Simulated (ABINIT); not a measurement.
InTe:

```
CELL_PARAMETERS angstrom
0.00000 3.08000 3.08000
3.08000 0.00000 3.08000
3.08000 3.08000 0.00000
ATOMIC_POSITIONS crystal
Te 0.50000 0.50000 0.50000
In 0.00000 0.00000 0.00000
```

Base run:

- Program: ABINIT 10.8.3 (patched build)
- Functional: revPBE
- Potentials or basis: JTH PAW PBE v2.0
- Cutoff: 707 eV
- k mesh: 8 × 8 × 8
- Occupations: fermi-dirac, width 0.05 eV
- Spin: no spin polarisation

Its results: band gap on the k mesh none (metal or under the smearing width); pressure 3.9 GPa.

Q: After a change of settings the same cell gave: band gap on the k mesh none (metal or under the smearing width); pressure -1.6 GPa. Which change was it?
A. functional from revPBE to BLYP
B. functional from revPBE to PBEsol
C. functional from revPBE to LDA
D. functional from revPBE to WC

A: C.

LDA binds more tightly than revPBE, so the same cell stands under less pressure.

Caveats: the PAW data sets were made with another functional, which shifts forces and pressure a little.

Runs at the PBE level aren't shown here.

Time and hardware: 8 timed runs behind this (inputs of 2 atoms) needed 22 to 33 s of wall time each (median 26 s), on one thread of Intel Xeon 6975P-C (Granite Rapids). Of these: LDA single point, 22 s; revPBE single point, 32 s. The times give a sense of scale, and aren't a controlled comparison. The hosts were shared with other jobs.
